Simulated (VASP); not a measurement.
Write the native input for VASP 6.6.1 that does the following.

```yaml
Task: single point
Functional: PBE
Dispersion: D3(BJ)
Potentials_or_basis: VASP PAW PBE potentials, release 64 (V_sv, O)
Cutoff: 520 eV
k_mesh: 9 × 4 × 4
Occupations: fermi-dirac, width 0.05 eV
Spin: collinear spin, typed start
Starting_moments: "[2.0, 2.0, 2.0, 2.0, 0.0, 0.0, 0.0, 0.0, 0.0, 0.0, 0.0, 0.0] μB"
Dipole_correction: no
Further_INCAR_settings: ALGO = Normal; EDIFF = 1e-06; NBANDS = 66
```

The structure of VO2 lies in POSCAR:

```
VO2
1.0
    2.8305147371      0.0638630316      0.0349772705
    1.2546876195      7.1131525899      0.0156812744
    1.3274442496      0.0287409095      7.0993924375
V O
4 8
Direct
    0.3630775558      0.8160510772      0.4578499363
    0.8209288931      0.5422946730      0.8160927287
    0.1790711069      0.4577053270      0.1839072713
    0.6369224442      0.1839489228      0.5421500637
    0.1995811548      0.6444391560      0.9565387961
    0.8440458287      0.9563295331      0.3555867610
    0.8004188452      0.3555608440      0.0434612039
    0.1559541713      0.0436704669      0.6444132390
    0.1616698377      0.2938938567      0.3828478340
    0.5445332045      0.6169434983      0.2940700177
    0.4554667955      0.3830565017      0.7059299823
    0.8383301623      0.7061061433      0.6171521660
```

The cell comes from a database or a generator and needn't be the stable form of this composition.

These files were run (other wordings do the same):

INCAR

```
PREC = Accurate
ENCUT = 520
EDIFF = 1E-6
ISMEAR = -1
SIGMA = 0.05
LREAL = False
LASPH = True
NELM = 150
ALGO = Normal
ISIF = 2
LWAVE = False
LCHARG = False
ISPIN = 2
MAGMOM = 2 2 2 2 0 0 0 0 0 0 0 0
LORBIT = 11
LMAXMIX = 4
GGA = PE
IVDW = 12
NBANDS = 66
```

KPOINTS

```
Automatic mesh
0
Gamma
  9 4 4
```

Potentials or basis: VASP PAW PBE potentials, release 64 (V_sv, O).

Launch:

```bash
$ cat potpaw_PBE.64/V_sv/POTCAR potpaw_PBE.64/O/POTCAR > POTCAR
$ mpirun -np 1 vasp_std > vasp.out
```

Results of the run:

```json
{
  "Pressure": "0.9 GPa",
  "Largest force": "0.096 eV/Å",
  "Band gap on the k mesh": "none (metal or under the smearing width)",
  "Net moment": "4.00 μB per cell",
  "Site moments": "V +1.03; O -0.02, -0.07 μB",
  "Valence electrons inside the program's atomic spheres": "V 11.60; O 5.03, 5.05",
  "Dispersion energy per atom": "-0.198 eV"
}
```

Caveat: semilocal functionals often make such compounds metallic where correlation or magnetic order opens a gap, which also shifts bond lengths; pairwise dispersion overbinds metals, which lowers pressure and volume.

Run time: 17 min on 1 thread of Intel(R) Xeon(R) 6975P-C (Granite Rapids), on a shared host, peak memory 0.92 GiB.
